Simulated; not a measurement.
Runs of the program on CaF2 (Fluorite). It takes space group Fm-3m (No. 225, cubic). The conventional cell has a = 5.462 Å, b = 5.462 Å, c = 5.462 Å, α = 90.00°, β = 90.00°, γ = 90.00°. Ca (site symmetry m-3m) has 8 F at 2.37 Å as nearest neighbours. F (site symmetry -43m) is surrounded by 4 Ca at 2.37 Å.

```csv
task,level,k mesh,smearing,atoms under strain,points for each segment of the path,mesh quality,gap on the mesh (eV),pressure (GPa)
Born charges and dielectric tensor,LDA,8 × 8 × 8,fixed,-,-,not flagged,6.93,-
elastic constants,PBE,6 × 6 × 6,fixed,relaxed,-,not flagged,7.30,2.2
phonons,PBE,6 × 6 × 6,fixed,-,-,not flagged,7.30,-
elastic constants,LDA,6 × 6 × 6,fixed,relaxed,-,not flagged,6.93,-6.5
band structure,PBE0,4 × 4 × 4,fermi-dirac 0.05 eV,-,4,coarse,(a),0.1
```

Alike in all rows: potentials or basis built-in PAW; no spin polarisation; cell as given; cutoff (eV) 420.

Fill in the values left out.

(a) 10.13.

Caveats: some runs use coarse meshes; the PAW data sets come from PBE, with cores solved anew for the run's functional, which leaves a small shift of forces and pressure (some runs); the cell is more than 3 GPa from zero pressure, which shifts response properties (some runs); the thresholds are loose for stress (some runs).

A k mesh can miss the band edges.

Cost: 5 timed runs behind this took 5.7 to 66 s of wall time each (median 7.8 s), on 2 threads of Arm Neoverse V1. For example: LDA elastic-constant run (3 atoms), 5.7 s; PBE elastic-constant run (3 atoms), 7.8 s; PBE phonon run, 8.1 s; PBE0 band structure (3 atoms), 66 s. This isn't a like-for-like benchmark. The hosts were shared, and the program was a development build.
